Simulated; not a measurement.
# Settings compared: AlBO3

input.yaml:

```yaml
crystal:
  lattice:
    - [4.474354, 0.0, 0.0]
    - [-2.237177, 3.87491, 0.0]
    - [-2.237177, 1.291637, 4.592503]
  atoms:
    - { symbol: Al, position: [0.0, 0.0, 0.0] }
    - { symbol: Al, position: [0.5, 0.5, 0.5] }
    - { symbol: B, position: [0.25, 0.75, 0.75] }
    - { symbol: B, position: [0.75, 0.25, 0.25] }
    - { symbol: O, position: [0.94093, 0.75, 0.75] }
    - { symbol: O, position: [0.25, 0.44093, 0.75] }
    - { symbol: O, position: [0.55907, 0.05907, 0.75] }
    - { symbol: O, position: [0.05907, 0.25, 0.25] }
    - { symbol: O, position: [0.75, 0.55907, 0.25] }
    - { symbol: O, position: [0.44093, 0.94093, 0.25] }
  symmetry: { tolerance: 0.0003 }
kpoints:
  mp_grid: { grid: [5, 5, 5], shift: [0, 0, 0] }
magnetization:
  spin_polarized: false
scf:
  occupations: { method: fermi_dirac, width: 0.0945 }
hamiltonian:
  pseudopotentials: { kind: paw }
  xc: pbe
basis:
  ecutwfc: 420
output:
  forces: true
  stress: true
  eigenvalues: true
```

The command:

```bash
dft run input.yaml --threads 1 --pin off --max-ram 2560MiB --backend cpu --events-out ev --progress --plain --runs-dir out
```

Origin of the cell: a database entry, scaled a little.

Output of this run (shortened):

```
SCF iter   1: F=—  HF=-4803.415133 eV  Δρ=1.55e-3  dr2=6.94e-4  defer=16
SCF iter   2: F=—  HF=-4803.417944 eV  Δρ=8.52e-4  dr2=2.18e-4  defer=24
SCF iter   3: F=—  HF=-4803.418557 eV  Δρ=2.55e-4  dr2=3.44e-5  defer=13
SCF iter   4: F=—  HF=-4803.418569 eV  Δρ=7.18e-5  dr2=1.80e-6  defer=13
SCF iter   5: F=—  HF=-4803.418570 eV  Δρ=2.05e-5  dr2=1.95e-7  defer=13
SCF iter   6: F=-4803.418571 eV  HF=-4803.418571 eV  Δρ=3.14e-6  dr2=3.42e-9
SCF 1 converged in 6 iterations: F = -4803.418571 eV  dr2 = 3.42e-9
SCF converged after 6 iterations
Free energy (F): -4803.418571 eV
Harris-Foulkes:  -4803.418571 eV  (|F-HF|=3.30e-9)
Internal energy: -4803.418571 eV  (E = F + TS)
E sigma→0 (E₀):  -4803.418571 eV
Fermi energy:    10.278602 eV
--- Per-component energies (eV) ---
  E_band       = -0.518459
  E_kinetic    = 1222.169931
  E_local      = -2079.280680  (includes V_loc(G=0)·N_el)
  E_nonlocal   = 330.430027
  E_hartree    = 732.396334
  E_xc         = -591.180308
  E_vxc        = -705.772867  (∫ρ·V_xc dr)
  E_paw        = -2045.341776  (= ΣΔE_a)
  E_vpaw       = -232.872664  (= ΣTr[D̂ρ^β])
  E_aug_tail   = 0.015344  (compensation charges beyond the density's cutoff)
  E_ewald      = -2372.627445
  E_smearing   = -0.000000  (= −TS)
  Σ components = -4803.418571   (vs F -4803.418571, Δ=0.00e0)
--- Forces (eV/Å), atoms counted from 1 ---
  atom   1  Al     0.000000     0.000000    -0.000000
  atom   2  Al    -0.000000     0.000000     0.000000
  atom   3  B      0.000000     0.000000    -0.000000
  atom   4  B     -0.000000     0.000000     0.000000
  atom   5  O      0.064224     0.000000     0.000000
  atom   6  O     -0.032112     0.055620    -0.000000
  atom   7  O     -0.032112    -0.055620     0.000000
  atom   8  O     -0.064224    -0.000000     0.000000
  atom   9  O      0.032112    -0.055620     0.000000
  atom  10  O      0.032112     0.055620    -0.000000
  max |Σ_I F_I| component: 6.94e-18 eV/Å
--- Stress (GPa, compression-positive) ---
        5.025390       0.000000       0.000000
        0.000000       5.025390      -0.000000
        0.000000      -0.000000       4.703127
  P = ⅓ Tr σ = 4.9180 GPa (49.180 kbar)
```

The same input was run again with these changes:

1. `scf.occupations.method` fermi_dirac → cold; `scf.occupations.width` 0.0945 → 0.15
2. `accuracy` default → medium; `scf.eigensolver.kind` default → davidson
3. `scf.n_extra_bands` default → 4; `basis.ecutrho_ratio` default → 8; `scf.occupations.width` 0.0945 → default; `scf.occupations.method` fermi_dirac → tetrahedron_uncorrected
4. `scf.algorithm` default → density_mixing; `accuracy` default → high; `scf.mixing.preconditioner` default → kerker

```csv
run,end,SCF iterations,P (GPa),max force component (eV/Å),moment (μB),ΔE(σ→0) (meV/atom)
base,converged,6,4.92,0.064,–,0
1,converged,6,4.92,0.064,–,0.00
2,converged,6,4.92,0.064,–,0.00
3,converged,6,4.92,0.064,–,0.00
4,converged,8,4.92,0.064,–,0.00
```

Energies are compared only where functional, datasets, charge and starting cell are the same.

The base run ran for 2.5 s on 1 thread of Arm Neoverse V2, with other jobs on the host, peak memory 0.33 GiB, from the program's own first density.
